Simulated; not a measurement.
Crystal: Na2Cl.

```xyz
6
Lattice="3.5561 0.0000 0.0000 0.0000 3.5561 0.0000 0.0000 0.0000 12.5926" Properties=species:S:1:pos:R:3 pbc="T T T"
Cl    1.7780    1.7780    8.0696
Cl    1.7780    1.7780    4.5230
Na    1.7780    1.7780    0.0000
Na    0.0000    0.0000    6.2963
Na    0.0000    0.0000    9.7353
Na    0.0000    0.0000    2.8573
```

The cell comes from a database or a generator and needn't be the stable form of this composition.

* Program: an electronic-structure code
* Task: single point
* Functional: PBE
* Potentials or basis: built-in PAW
* Cutoff: 420 eV (not typed: the program's choice for these potentials)
* k mesh: 8 × 8 × 2
* Occupations: fermi-dirac, width 0.05 eV
* Spin: no spin polarisation

On this cell: pressure 0.1 GPa; largest force 0.080 eV/Å; band gap on the k mesh none (metal or under the smearing width).

The same run follows on a disturbed copy (atoms moved at random, drawn with an rms of 0.05 Å):

```
CELL_PARAMETERS angstrom
3.55609 0.00000 0.00000
0.00000 3.55609 0.00000
0.00000 0.00000 12.59257
ATOMIC_POSITIONS crystal
Cl 0.48274 0.49580 0.64358
Cl 0.50812 0.49525 0.35828
Na 0.50703 0.49729 0.00273
Na 0.01222 0.99082 0.50202
Na 0.00541 0.00816 0.77458
Na 0.00150 0.00120 0.22653
```

Task: What changes?

Result: The energy (extrapolated to zero smearing) moves by +1.1 meV/atom; pressure 0.1 GPa; largest force 0.106 eV/Å; band gap on the k mesh none (metal or under the smearing width).

Forces in eV/Å, atoms in the order of the input:
```
Cl   0.016  0.009 -0.092
Cl   0.007  0.004  0.098
Na  -0.004  0.007 -0.026
Na  -0.008  0.000 -0.043
Na  -0.018 -0.014 -0.044
Na   0.007 -0.006  0.106
```

Stress tensor (GPa, compression positive):
```
-0.08  0.00 -0.06
 0.00 -0.09  0.00
-0.06  0.00  0.50
```

Timing: of two timed runs behind this (PBE single point; inputs of 6 atoms), the shorter took 4 s of wall time and the longer 19 s, on 2 threads of Arm Neoverse V1. Launch command: `dft run input.yaml --threads 2 --pin off --max-ram 5120MiB --backend cpu --events-out ev --progress --plain --runs-dir out`. The hosts were shared with other jobs. The program was a development build.
